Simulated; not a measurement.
**SnCl₂: competing structures**

Method: DFT PBE, scalar-relativistic, plane waves, PAW. All cells share a 420 eV cutoff and Γ-centred k meshes spaced at most about 0.3 Å⁻¹ (about 0.25 or finer for metals, 2π included). No spin polarisation.

Energies over the elements count from the elements' standard structures at the same level (Cl₂ as a molecule), with no fitted energy shifts. The references include grey tin.

All energies are static (0 K, no zero-point motion). The comparison covers the computed candidates alone. No dispersion correction is applied, so the spacing and binding between layers, chains or molecules are poorly described (Pnma, R-3m, Pmmn, P-42_1m, I4/mmm and others), and this can change margins and order among such cells. Kohn–Sham gaps at this level usually fall short of measured ones. The zero gap of Fd-3m, P6/mmm at 48.9 Å³/atom may come from the functional, which often closes small gaps.

Invented guesses and database cells were relaxed alike, and ends that match in structure were merged. ΔE counts from the first row. Coordination counts Cl atoms around Sn (those within 1.25 times the shortest such distance or 1.15 times the sum of covalent radii, 1.27 where that leaves under three; a plus sign parts nearer from farther groups; the shortest distance is added where it exceeds 1.18 times the sum of covalent radii; a slash parts the counts of unlike sites). The ends were matched against large subsets of the Crystallography Open Database and the Materials Project, so a missing match doesn't prove that a structure is unreported.

```tsv
#	reached from	type and space group	atoms	Å³/atom	coordination	ΔE (meV/atom)	gap on mesh (eV)	in databases	checks
1	a cell as deposited in COD	Pnma (No. 62)	12	30.7	Sn 3+2	0	3.13	COD	-
2	cadmium chloride type (R-3m)	cadmium chloride, R-3m (No. 166)	3	34.7	Sn 6 from 2.9 Å	26	2.34	no match	-
3	B2Ru type (Pmmn)	Pmmn (No. 59)	6	31.1	Sn 2+4	30	2.99	no match	-
4	random cell	P-42_1m (No. 113)	6	31.3	Sn 4	125	0.73	no match	imaginary modes on a 1×1×2 q mesh (to 93i cm⁻¹)
5	random cell with space group Fmmm	I4/mmm (No. 139)	6	34.6	Sn 4	157	2.30	no match	-
6	random cell	P4/mmm (No. 123)	3	33.1	Sn 8 from 3.0 Å	178	2.59	no match	-
7	random cell	P6mm (No. 183)	3	55.0	Sn 6 from 3.0 Å	491	1.18	no match	-
8	random cell	P6/mmm (No. 191)	3	52.6	Sn 6 from 3.0 Å	491	1.15	no match	-
9	random cell	P-6m2 (No. 187)	6	49.4	Sn 3/6 from 3.8 Å	913	0.00	no match	-
10	cubic Laves (C15) type (Fd-3m)	Fd-3m (No. 227)	6	25.5	Sn 12 from 3.5 Å	1185	0.00	no match	-
11	random cell	P6/mmm (No. 191)	6	48.9	Sn 1	1499	0.00	no match	-
```

The lowest: Space group Pnma (No. 62), orthorhombic, a = 8.137 Å, b = 4.304 Å, c = 10.508 Å. Sn has 3 Cl at 2.62–2.77 Å, 2 Cl at 3.04 Å and 1 Cl at 3.43 Å; Cl on its first site has 1 Sn at 2.62 Å and 2 Sn at 3.04 Å; Cl on its second site has 2 Sn at 2.77 Å and 1 Sn at 3.43 Å. Its energy over the elements is −1.047 eV/atom. It is a structure that the Crystallography Open Database (COD) lists.

```yaml
crystal:
  lattice:
    - [8.13671, 0.00000, 0.00000]
    - [0.00000, 4.30377, 0.00000]
    - [0.00000, 0.00000, 10.50762]
  atoms:
    - { symbol: Sn, position: [0.77227, 0.75000, 0.54404] }
    - { symbol: Sn, position: [0.22773, 0.25000, 0.45596] }
    - { symbol: Sn, position: [0.72773, 0.25000, 0.04404] }
    - { symbol: Sn, position: [0.27227, 0.75000, 0.95596] }
    - { symbol: Cl, position: [0.50733, 0.25000, 0.86251] }
    - { symbol: Cl, position: [0.14508, 0.25000, 0.08878] }
    - { symbol: Cl, position: [0.00733, 0.25000, 0.63749] }
    - { symbol: Cl, position: [0.49267, 0.75000, 0.13749] }
    - { symbol: Cl, position: [0.85492, 0.75000, 0.91122] }
    - { symbol: Cl, position: [0.35492, 0.75000, 0.58878] }
    - { symbol: Cl, position: [0.64508, 0.25000, 0.41122] }
    - { symbol: Cl, position: [0.99267, 0.75000, 0.36251] }
```

The second: Space group R-3m (No. 166), trigonal, a = 4.307 Å, c = 19.419 Å. Sn has 6 Cl at 2.89 Å; Cl has 3 Sn at 2.89 Å. Counting Cl atoms around Sn, the first has Sn 3+2 and the second has Sn 6 from 2.9 Å. Shaken at random and relaxed again, row 1 came back. Cells without such a test can be saddle points.

```xyz
3
Lattice="2.1535 1.2433 6.4730 -2.1535 1.2433 6.4730 0.0000 -2.4867 6.4730" Properties=species:S:1:pos:R:3 pbc="T T T"
Sn    0.0000    0.0000    0.0000
Cl    0.0000    0.0000   14.4245
Cl    0.0000    0.0000    4.9946
```

Some candidate types were left out of the draw beforehand, so a known form may be missing.
